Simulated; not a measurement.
Geometry optimisation: input, command and trajectory.

```yaml
crystal:
  lattice:
    - [-3.2700597676, 3.2700597676, 2.6299079538]
    - [3.2700597676, -3.2700597676, 2.6299079538]
    - [3.2700597676, 3.2700597676, -2.6299079538]
  atoms:
    - { symbol: Zr, position: [0.1637635861, 0.6637635861, 0.8275271721] }
    - { symbol: Zr, position: [0.6637635861, 0.8362364139, 0.5] }
    - { symbol: Zr, position: [0.8362364139, 0.3362364139, 0.1724728279] }
    - { symbol: Zr, position: [0.3362364139, 0.1637635861, 0.5] }
    - { symbol: Ni, position: [0.75, 0.75, 0.0] }
    - { symbol: Ni, position: [0.25, 0.25, 0.0] }
basis:
  ecutwfc: 420
kpoints:
  mp_grid: { grid: [10, 10, 10] }
hamiltonian:
  xc: pbesol
scf:
  occupations: { method: gaussian, width: 0.1 }
output:
  forces: true
  stress: true
  eigenvalues: true
relax:
  adjacent_minimum: "off"
  f_tol: 0.01
  max_steps: 30
  cell: { stress_tol: 0.1, fix: [volume] }
```

```bash
dft run input.yaml --threads 1 --pin off --max-ram 2560MiB --backend cpu --events-out ev --progress --plain --runs-dir out
```

Level of theory: DFT PBEsol, scalar-relativistic, plane waves, PAW.

The volume is held at 1.06 times that of the relaxed cell.

Of 5 frames 4 are shown, positions in Å and forces in eV/Å; the SCF threshold varies from step to step. Steps run on the plane waves of an earlier cell, with a Pulay correction in the pressure. The basis is chosen afresh for the last frame, the zero of the energies, and at times for earlier ones too; energy and pressure can step there, also at an unchanged geometry. Where two frames share a geometry here, they differ by under 2 meV/atom and 0.3 GPa. The mark taken_back stands on steps that the optimiser undid.

```xyz
6
Lattice="-3.2701 3.2701 2.6299 3.2701 -3.2701 2.6299 3.2701 3.2701 -2.6299" Properties=species:S:1:pos:R:3:forces:R:3 pbc="T T T" step=1 free_energy_over_end_meV_per_atom=0.17 pressure_GPa=-6.82
Zr    4.3411    1.0710    0.0000    0.0305    0.0305    0.0000
Zr    2.1990    1.0710    2.6299   -0.0305    0.0305    0.0000
Zr   -1.0710    2.1990    2.6299   -0.0305   -0.0305    0.0000
Zr    1.0710    2.1990    0.0000    0.0305   -0.0305    0.0000
Ni    0.0000    0.0000    3.9449    0.0000    0.0000    0.0000
Ni    0.0000    0.0000    1.3150    0.0000    0.0000    0.0000
6
Lattice="-3.2662 3.2662 2.6362 3.2662 -3.2662 2.6362 3.2662 3.2662 -2.6362" Properties=species:S:1:pos:R:3:forces:R:3 pbc="T T T" step=2 free_energy_over_end_meV_per_atom=0.41 pressure_GPa=-6.62 taken_back
Zr    4.3484    1.0823    0.0000   -0.0715   -0.0715    0.0000
Zr    2.1839    1.0823    2.6362    0.0715   -0.0715    0.0000
Zr   -1.0823    2.1839    2.6362    0.0715    0.0715    0.0000
Zr    1.0823    2.1839    0.0000   -0.0715    0.0715    0.0000
Ni    0.0000    0.0000    3.9543    0.0000    0.0000    0.0000
Ni    0.0000    0.0000    1.3181    0.0000    0.0000    0.0000
6
Lattice="-3.2666 3.2666 2.6356 3.2666 -3.2666 2.6356 3.2666 3.2666 -2.6356" Properties=species:S:1:pos:R:3:forces:R:3 pbc="T T T" step=3 free_energy_over_end_meV_per_atom=0.02 pressure_GPa=-6.75
Zr    4.3401    1.0736    0.0000    0.0039    0.0039    0.0000
Zr    2.1930    1.0736    2.6356   -0.0039    0.0039    0.0000
Zr   -1.0736    2.1930    2.6356   -0.0039   -0.0039    0.0000
Zr    1.0736    2.1930    0.0000    0.0039   -0.0039    0.0000
Ni    0.0000    0.0000    3.9533    0.0000    0.0000    0.0000
Ni    0.0000    0.0000    1.3178    0.0000    0.0000    0.0000
6
Lattice="-3.2641 3.2641 2.6396 3.2641 -3.2641 2.6396 3.2641 3.2641 -2.6396" Properties=species:S:1:pos:R:3:forces:R:3 pbc="T T T" step=5 free_energy_over_end_meV_per_atom=0.00 pressure_GPa=-6.72
Zr    4.3378    1.0738    0.0000   -0.0004   -0.0004    0.0000
Zr    2.1903    1.0738    2.6396    0.0004   -0.0004    0.0000
Zr   -1.0738    2.1903    2.6396    0.0004    0.0004    0.0000
Zr    1.0738    2.1903    0.0000   -0.0004    0.0004    0.0000
Ni    0.0000    0.0000    3.9593    0.0000    0.0000    0.0000
Ni    0.0000    0.0000    1.3198    0.0000    0.0000    0.0000
```

It took 2.4 min on 1 thread of Arm Neoverse V2 (shared host), peak memory 0.68 GiB.

Spin polarisation was left out, and a magnetic state may lie lower.